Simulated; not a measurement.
A run of the program is set up as follows.

The input input.yaml:

```yaml
crystal:
  lattice:
    - [0.0, 2.776478, 2.776478]
    - [2.776478, 0.0, 2.776478]
    - [2.776478, 2.776478, 0.0]
  atoms:
    - { symbol: Cu, position: [0.269306, 0.235065, 0.254791] }
    - { symbol: Cu, position: [0.76714, 0.747227, 0.743065] }
    - { symbol: S, position: [0.001197, -0.023246, 0.0218] }
hamiltonian:
  xc: hse06
  pseudopotentials: { kind: paw }
  dispersion: d4
kpoints:
  mp_grid: { grid: [5, 5, 5] }
scf:
  occupations: { method: methfessel_paxton, width: 0.15 }
output:
  forces: true
  stress: true
  eigenvalues: true
  bader: true
  populations: intrinsic
  write_density: true
  write_potential: true
  elf: true
  volumetric_format: npy
```

Potentials or basis: built-in PAW.

Command:

```sh
$ dft run input.yaml --threads 2 --pin off --max-ram 5120MiB --backend cpu --events-out ev --progress --plain --runs-dir out
```

Q: Estimate the Bader charges.

A: Cu +0.47; S -0.95 e.

Q: Predict the pressure.

A: -2.2 GPa.

Q: What does it give for the band gap on the k mesh?

A: 0.53 eV, direct.

Forces in eV/Å, atoms in the order of the input:
```
Cu   0.018 -0.072  0.011
Cu   0.053  0.101 -0.085
S   -0.071 -0.029  0.075
```

Caveat: odd divisions of the mesh miss points on the zone boundary, where band edges often lie, so the gap on the mesh can be too wide; the PAW data sets come from PBE, with cores solved anew for the run's functional, which leaves a small shift of forces and pressure; the thresholds are loose for stress.

The run behind this (3 atoms in its input) took 84 s (wall time) on 2 threads of Intel Xeon Platinum 8488C (Sapphire Rapids). The host was shared with other jobs. The program was a development build.
